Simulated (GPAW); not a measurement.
Runs of GPAW 26.7.0 on NbRh. The structure is orthorhombic, space group Pmma (No. 51). The conventional cell has a = 4.510 Å, b = 2.813 Å, c = 4.808 Å, α = 90.00°, β = 90.00°, γ = 90.00°. Around Rh (site symmetry mm2) lie 8 Nb at 2.74 to 2.83 Å and 4 Rh at 2.80 to 2.81 Å. Nb (site symmetry mm2) is surrounded by 8 Rh at 2.74 to 2.83 Å and 4 Nb at 2.81 to 2.85 Å. 

```csv
level,U,gap on the mesh (eV),pressure (GPa),largest force (eV/Å)
r2SCAN+U,"Nb d U = 4 eV, Rh d U = 4 eV",none,11.0,1.13
r2SCAN,-,none,(b),0.77
r2SCAN+U,"Nb d U = 2 eV, Rh d U = 2 eV",none,9.0,0.79
r2SCAN+U,"Nb d U = 3 eV, Rh d U = 3 eV",none,(a),0.92
r2SCAN+U,"Nb d U = 8 eV, Rh d U = 8 eV",none,33.0,1.48
```

Alike in all rows: task single point; potentials or basis GPAW PAW data sets (gpaw-data 1.2.1), pw; no spin polarisation; cell as given; k mesh 5 × 7 × 5; cutoff (eV) 600; smearing fermi-dirac 0.05 eV.

Question: Fill in the values left out.

Answer: (a) 9.9; (b) 8.3.

Caveats: the PAW data sets were made with another functional, which shifts forces and pressure a little; U without spin polarisation on a metal has little footing (some runs); the U is typed as a test and isn't derived for this compound (some runs); the pressure on the cell as given is tens of GPa (some runs).

A k mesh can miss the band edges, and the runs leave out spin-orbit coupling on Nb, Rh.

A gap of «none» marks a metal or a gap under the smearing width.

Wall-clock times with 4 atoms in the input: r2SCAN+U single point (4 runs), 5.9 to 13 min each; r2SCAN single point, 6.8 min. They ran on one thread of various Arm Neoverse and Intel Xeon processors. The times give a sense of scale, and aren't a controlled comparison. The hosts were shared, so the times are rough.
